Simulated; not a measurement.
**ScIr₂: a fit and a missing row**

ScIr₂, Fd-3m, a = 7.324 Å. The structure is a COD entry; whether it is the stable form wasn't checked. The program: PBEsol, PAW, 420 eV, Γ-centred 8×8×8 mesh on 6 atoms, Gaussian smearing 0.10 eV; no spin polarisation. Symmetry fixes shape and atoms, so the cell is only scaled; pressure is positive in compression.

```tsv
V (Å³/atom)	P (GPa)
14.405	40.82
14.896	27.91
15.387	17.01
15.878	7.79
16.369	0.01
16.860	-6.57
17.351	?
18.006	-18.17
```

**Question.** Take V0 = 16.369 Å³/atom, count pressures from its P0 = 0.01 GPa, fit the third-order Birch–Murnaghan form to the other rows, and predict the missing pressure.

**Answer.** With the Eulerian strain f = ½[(V0/V)^(2/3) − 1] and y = (P − P0)/[3f(1 + 2f)^(5/2)], the form is the line y = B0 + 1.5 B0 (B0′ − 4) f. Rows (f, y): 0.04447, 247.2; 0.03244, 245.0; 0.02105, 242.8; 0.01026, 240.2; -0.00976, 236.1; -0.03078, 230.8. Means f = 0.01128, y = 240.35; Σ(Δf)² = 0.003858, ΣΔfΔy = 0.8409; the slope is their ratio. y = 237.9 + 218.0 f GPa, so B0 = 237.9 GPa and B0′ = 4 + 2 × (218.0)/(3 × 237.9) = 4.61. At V = 17.351, f = -0.01905, y = 233.75 and P = -12.11 GPa. The run gave -12.12 GPa, so the fit is 0.01 GPa too high, within the rms miss on the fitted rows (0.03 GPa).

Spin–orbit coupling is left out, which can shift energies with elements as heavy as these.

Wall time of the runs with 6 atoms in the input, where recorded: PBEsol single point (7 runs), 5.7 to 9.3 s each; PBEsol cell relaxation, 42 s. They ran on one thread of Arm Neoverse V2. The times give a sense of scale, and aren't a controlled comparison. The hosts were shared with other jobs. The program was a development build.
